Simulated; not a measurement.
In2Au: the effect of functional

Crystal: In2Au.

```
Au In
1.0
     0.00000    3.29378    3.29378
     3.29378    0.00000    3.29378
     3.29378    3.29378    0.00000
Au In
1 2
Cartesian
  0.0000 0.0000 0.0000
  4.9407 4.9407 4.9407
  1.6469 1.6469 1.6469
```

The cell isn't the ideal one: volume scaled by 1.04.

Alike in all runs:

* Program: an electronic-structure code
* Task: single point
* Potentials or basis: built-in PAW
* k mesh: 7 × 7 × 7
* Occupations: fermi-dirac, width 0.05 eV
* Spin: no spin polarisation

Question: One run gave: pressure -3.2 GPa. Which functional did it use?
A. LDA
B. PBEsol
C. r2SCAN

Answer: A.

```csv
functional,cutoff,pressure (GPa)
LDA,420 eV (not typed: the program's choice for these potentials),-3.2
PBEsol,420 eV (not typed: the program's choice for these potentials),-0.9
r2SCAN,500 eV (not typed: the program's choice for these potentials),-0.2
```

Caveats: the PAW data sets come from PBE, with cores solved anew for the run's functional, which leaves a small shift of forces and pressure.

Runs at the PBE level aren't shown here.

Run times: 3 timed runs behind this (inputs of 3 atoms) needed 1.2 to 2.1 s of wall time each, on 1 to 2 threads of Intel Xeon Platinum 8488C (Sapphire Rapids) or Intel Xeon at 2.3 GHz. The hosts were shared, and the program was a development build.
